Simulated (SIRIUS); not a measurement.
Runs of SIRIUS 7.12.0 on PtS. The structure is tetragonal, space group P4_2/mmc (No. 131). Conventional cell: a = 3.494 Å, b = 3.494 Å, c = 6.116 Å, α = 90.00°, β = 90.00°, γ = 90.00°. Pt (site symmetry mmm) has 4 S at 2.32 Å as nearest neighbours. Around S (site symmetry -4m2) lie 4 Pt at 2.32 Å. The cell comes from a database or a generator and needn't be the stable form of this composition.

```csv
task,level,k mesh,cutoff (eV),muffin tin radii,basis cutoff (gk_cutoff),reference energy of the basis,smallest sphere radius times basis cutoff,start of the SCF,gap on the mesh (eV)
single point,PBEsol,8 × 8 × 5,225,"Pt 2.26, S 1.96 bohr",4.07 1/bohr,0.26 Ha,7.98,LDA density,0.44
single point,BLYP,5 × 5 × 3,216,"Pt 2.31, S 2.0 bohr",3.98 1/bohr,0.27 Ha,7.96,LDA density,0.97
single point,LDA,5 × 5 × 3,216,"Pt 2.31, S 2.0 bohr",3.98 1/bohr,0.27 Ha,7.96,LDA density,(a)
single point,PBEsol,5 × 5 × 3,216,"Pt 2.31, S 2.0 bohr",3.98 1/bohr,0.27 Ha,7.96,LDA density,0.93
```

Alike in all rows: potentials or basis all-electron FP-LAPW, apw+lo standard; no spin polarisation; cell as given; smearing fermi-dirac 0.05 eV.

Question: Estimate the missing entries.

Answer: (a) 0.89.

Caveats: spin-orbit coupling is left out, which moves the levels of the heavy elements; an odd mesh through Γ misses points on the zone boundary, where band edges often lie.

A k mesh can miss the band edges, and the runs leave out spin-orbit coupling on Pt.

Not every run made on this cell is shown here.

Wall time of the runs with 4 atoms in the input: LDA single point, 2.8 min on one thread; BLYP single point, 3.6 min on one thread; PBEsol single point (2 runs), 3.3 to 4.8 min each on 1 to 2 threads. They ran on Arm Neoverse V1 or Arm Neoverse V2. The times give a sense of scale, and aren't a controlled comparison. The hosts were shared with other jobs, which can slow a run.
